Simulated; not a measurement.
LiBr:

```
Br Li
1.0
     0.00000    2.75065    2.75065
     2.75065    0.00000    2.75065
     2.75065    2.75065    0.00000
Br Li
1 1
Direct
  0.50000 0.50000 0.50000
  0.00000 0.00000 0.00000
```

Base run:

- Program: an electronic-structure code
- Functional: PBE
- Potentials or basis: all-electron LAPW, scalar-relativistic
- Cutoff: 142 eV (chosen from the basis error)
- Basis error allowed: 0.001 eV/atom
- k mesh: 8 × 8 × 8
- Occupations: gaussian, width 0.05 eV
- Spin: no spin polarisation

Its results: band gap on the k mesh 4.94 eV, direct; pressure 0.1 GPa.

Question: The run is repeated on the same cell with these changes: functional from PBE to LDA; spin from no spin polarisation to collinear spin, ferromagnetic start. What comes out?

Answer: Band gap on the k mesh 4.64 eV, direct; pressure -2.8 GPa; net moment 0.00 μB per cell.

Several settings changed at once, so the effect can't be laid on one alone.

Caveats: the starting moments weren't kept (some runs).

Wall time of the runs with 2 atoms in the input: PBE single point, 2.8 s; LDA single point, 8 s. They ran on one thread of Arm Neoverse V1. Each time covers all that its run computed. The hosts were shared, so the times are rough. The program was a development build.
